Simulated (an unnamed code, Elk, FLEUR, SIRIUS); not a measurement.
## One calculation of CdS, 4 ways

```xyz
2
Lattice="0.0000 2.9165 2.9165 2.9165 0.0000 2.9165 2.9165 2.9165 0.0000" Properties=species:S:1:pos:R:3 pbc="T T T"
Cd    0.0000    0.0000    0.0000
S     4.3748    4.3748    4.3748
```

Alike in all runs: task equation of state; functional LDA; k mesh 8 × 8 × 8; occupations fermi-dirac, width 0.05 eV; no spin polarisation; no spin-orbit coupling. LDA stands for any of its common fits.

| program and potentials | plane-wave cutoff (eV) | notes | equilibrium volume (Å³/atom) | bulk modulus (GPa) |
| --- | --- | --- | --- | --- |
| FLEUR, all-electron, FLAPW | - | - | 23.84 | 68.2 |
| SIRIUS, all-electron FP-LAPW, apw+lo standard | - | - | 23.83 | 67.0 |
| Elk, all-electron APW+lo, large basis | - | - | 23.86 | 68.0 |
| unnamed code, all-electron LAPW, scalar-relativistic | - | - | ? | ? |

**Question.** Estimate from the other rows what the run with the unnamed code, all-electron LAPW, scalar-relativistic gave.

**Answer.** Equilibrium volume 23.85 Å³/atom; bulk modulus 68.1 GPa. The other rows, which needn't bracket it: equilibrium volume 23.83 to 23.86; bulk modulus 67.0 to 68.2.

The unnamed code was a development build.
